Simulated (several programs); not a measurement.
## Many methods on one cell: SrHfO3 (I4/mcm)

SrHfO3 (I4/mcm) from a database of computed structures, relaxed with r2SCAN in the unnamed code, was computed with several methods. Space group I4/mcm (No. 140), tetragonal; conventional cell a = 5.743 Å, c = 8.294 Å, 13.68 Å³ an atom. Sr has 8 O at 2.61–2.87 Å; Hf has 6 O at 2.07–2.08 Å; O has 2 Hf at 2.08 Å and 2 Sr at 2.61 Å; O has 2 Hf at 2.07 Å and 4 Sr at 2.87 Å. The values are computed, spin-unpolarised, and not measurements.

```yaml
crystal:
  lattice:
    - [-2.87128, 2.87128, 4.14710]
    - [2.87128, -2.87128, 4.14710]
    - [2.87128, 2.87128, -4.14710]
  atoms:
    - { symbol: Sr, position: [0.25000, 0.75000, 0.50000] }
    - { symbol: Sr, position: [0.75000, 0.25000, 0.50000] }
    - { symbol: Hf, position: [0.50000, 0.50000, 0.00000] }
    - { symbol: Hf, position: [0.00000, 0.00000, 0.00000] }
    - { symbol: O, position: [0.69585, 0.19585, 0.89170] }
    - { symbol: O, position: [0.19585, 0.30415, 0.50000] }
    - { symbol: O, position: [0.80415, 0.69585, 0.50000] }
    - { symbol: O, position: [0.30415, 0.80415, 0.10830] }
    - { symbol: O, position: [0.75000, 0.75000, 0.00000] }
    - { symbol: O, position: [0.25000, 0.25000, 0.00000] }
```

Gaps and times are for a single point on this cell; volume and bulk modulus come from each method's own relaxation or energy curve at fixed shape, which is too stiff where a cell has free coordinates or axes. Times are rough, from shared hosts (Arm Neoverse V2), and each method has its own mesh and cell size. A dagger marks a closed or tiny gap in a crystal that DFT finds insulating: a failure of the method or a wrong SCF state. A double dagger marks a value from a curve with shape and coordinates held. The energy curve of PM7 (MOPAC) is jagged, so its SCF state, and with it the gap, is in doubt. PM6 (MOPAC), PM7 (MOPAC), GFN1-xTB (tblite), GFN2-xTB (tblite) treat a cluster of cells at its zone centre, which samples few k points: where these miss a band edge, the gap comes out too large for that reason alone. Gaps from k meshes are read at a limited set of points (mesh, symmetry points, PBE's band edges), so each method's own least gap may be somewhat smaller. xTB and the PM methods were fitted mostly to molecules, and can miss a solid's gap by electronvolts. Minimal bases can be far off for gaps. GLLB-SC's gap includes the derivative discontinuity. d marks a direct gap, i an indirect one (no mark: not told apart), a dash a value that wasn't computed or didn't pass its checks.

```json
{"method": "PBEsol", "kind": "semilocal", "gap (eV)": "–", "own volume (Å³/atom)": "13.50", "bulk modulus (GPa)": "–", "atoms computed": "10", "processor time": "–"}
{"method": "light PBE (260 eV and a coarse mesh)", "kind": "light plane-wave", "gap (eV)": "4.04 i", "own volume (Å³/atom)": "–", "bulk modulus (GPa)": "–", "atoms computed": "10", "processor time": "3 s"}
{"method": "PM7 (MOPAC)", "kind": "semi-empirical", "gap (eV)": "9.50", "own volume (Å³/atom)": "–", "bulk modulus (GPa)": "–", "atoms computed": "cluster", "processor time": "–"}
{"method": "GFN1-xTB (tblite)", "kind": "tight binding", "gap (eV)": "0.00†", "own volume (Å³/atom)": "–", "bulk modulus (GPa)": "–", "atoms computed": "cluster", "processor time": "–"}
{"method": "GFN2-xTB (tblite)", "kind": "tight binding", "gap (eV)": "0.04†", "own volume (Å³/atom)": "–", "bulk modulus (GPa)": "–", "atoms computed": "cluster", "processor time": "–"}
{"method": "PM6 (MOPAC)", "kind": "semi-empirical", "gap (eV)": "5.28", "own volume (Å³/atom)": "–", "bulk modulus (GPa)": "–", "atoms computed": "cluster", "processor time": "–"}
{"method": "PBE", "kind": "semilocal", "gap (eV)": "4.17 i", "own volume (Å³/atom)": "13.99", "bulk modulus (GPa)": "162‡", "atoms computed": "10", "processor time": "–"}
{"method": "PBE/SZV (CP2K)", "kind": "small basis", "gap (eV)": "3.11 i", "own volume (Å³/atom)": "14.20‡", "bulk modulus (GPa)": "166‡", "atoms computed": "10", "processor time": "–"}
{"method": "LDA", "kind": "semilocal", "gap (eV)": "4.00 i", "own volume (Å³/atom)": "13.11", "bulk modulus (GPa)": "–", "atoms computed": "10", "processor time": "–"}
{"method": "r2SCAN", "kind": "semilocal", "gap (eV)": "4.70 i", "own volume (Å³/atom)": "13.68", "bulk modulus (GPa)": "178‡", "atoms computed": "10", "processor time": "–"}
{"method": "PBE/DZVP (CP2K)", "kind": "small basis", "gap (eV)": "4.14 i", "own volume (Å³/atom)": "13.69‡", "bulk modulus (GPa)": "169‡", "atoms computed": "10", "processor time": "–"}
{"method": "GLLB-SC (GPAW)", "kind": "model potential", "gap (eV)": "7.12", "own volume (Å³/atom)": "–", "bulk modulus (GPa)": "–", "atoms computed": "10", "processor time": "–"}
{"method": "PBE+SOC", "kind": "semilocal", "gap (eV)": "4.04 d", "own volume (Å³/atom)": "–", "bulk modulus (GPa)": "–", "atoms computed": "10", "processor time": "–"}
{"method": "HSE06", "kind": "hybrid", "gap (eV)": "5.72 i", "own volume (Å³/atom)": "–", "bulk modulus (GPa)": "–", "atoms computed": "10", "processor time": "–"}
{"method": "PBE0", "kind": "hybrid", "gap (eV)": "6.48 i", "own volume (Å³/atom)": "–", "bulk modulus (GPa)": "–", "atoms computed": "10", "processor time": "–"}
{"method": "DDH-PBE0", "kind": "hybrid", "gap (eV)": "6.27 i", "own volume (Å³/atom)": "–", "bulk modulus (GPa)": "–", "atoms computed": "10", "processor time": "–"}
{"method": "r2SCAN0", "kind": "hybrid", "gap (eV)": "6.87 i", "own volume (Å³/atom)": "–", "bulk modulus (GPa)": "–", "atoms computed": "10", "processor time": "–"}
```

Against HSE06 (5.72 eV) and with closed or daggered gaps left aside, the nearest gap at the points sampled is that of PM6 (MOPAC) (-0.44 eV) and the farthest that of PM7 (MOPAC) (+3.78 eV). HSE06 is only a yardstick of convenience: for gaps this wide it usually falls short of measured ones, so a larger value can be the better one.

Volumes against r2SCAN's: PBEsol -1.3 %, PBE +2.3 %, LDA -4.1 %.

Only the rows marked +SOC include spin-orbit coupling.
